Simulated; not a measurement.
Set up this calculation, as the native input.

- Task: single point
- Functional: PBE
- Potentials or basis: built-in PAW
- Cutoff: 420 eV (not typed: the program's choice for these potentials)
- k mesh: 6 × 6 × 5
- Occupations: fermi-dirac, width 0.05 eV
- Spin: no spin polarisation

The system is Zr2Al.

```
CELL_PARAMETERS angstrom
4.89978 0.00000 0.00000
-2.44989 4.24333 0.00000
0.00000 0.00000 5.93566
ATOMIC_POSITIONS crystal
Zr 0.67347 0.32943 0.25860
Zr 0.33168 0.66937 0.75723
Zr 0.01189 0.99600 0.50297
Zr 0.99604 0.98892 0.99825
Al 0.65695 0.33937 0.75909
Al 0.33237 0.65571 0.25159
```

The cell comes from a database or a generator and needn't be the stable form of this composition.

The cell isn't the ideal one: atoms moved at random, drawn with an rms of 0.05 Å.

The input as run:

input.yaml

```yaml
crystal:
  lattice:
    - [4.899776779, 0.0, 0.0]
    - [-2.4498883895, 4.2433311635, 0.0]
    - [0.0, 0.0, 5.93565595]
  atoms:
    - { symbol: Zr, position: [0.673467, 0.329434, 0.258595] }
    - { symbol: Zr, position: [0.331679, 0.669374, 0.757228] }
    - { symbol: Zr, position: [0.011887, -0.003999, 0.502973] }
    - { symbol: Zr, position: [-0.003965, -0.011076, -0.001752] }
    - { symbol: Al, position: [0.656946, 0.339369, 0.759093] }
    - { symbol: Al, position: [0.332366, 0.655706, 0.251592] }
hamiltonian:
  xc: pbe
  pseudopotentials: { kind: paw }
kpoints:
  mp_grid: { grid: [6, 6, 5] }
scf:
  occupations: { method: fermi_dirac, width: 0.05 }
output:
  forces: true
  stress: true
  eigenvalues: true
  write_density: true
  write_potential: true
  elf: true
  volumetric_format: npy
```

Potentials or basis: built-in PAW.

Launch:

```console
$ dft run input.yaml --threads 2 --pin off --max-ram 5120MiB --backend cpu --events-out ev --progress --plain --runs-dir out
```

It gave:

* Pressure: 0.4 GPa
* Largest force: 0.483 eV/Å
* Band gap on the k mesh: none (metal or under the smearing width)

It took 12 s on 2 threads of INTEL(R) XEON(R) PLATINUM 8581C CPU @ 2.10GHz (Emerald Rapids), on a shared host, peak memory 0.61 GiB.
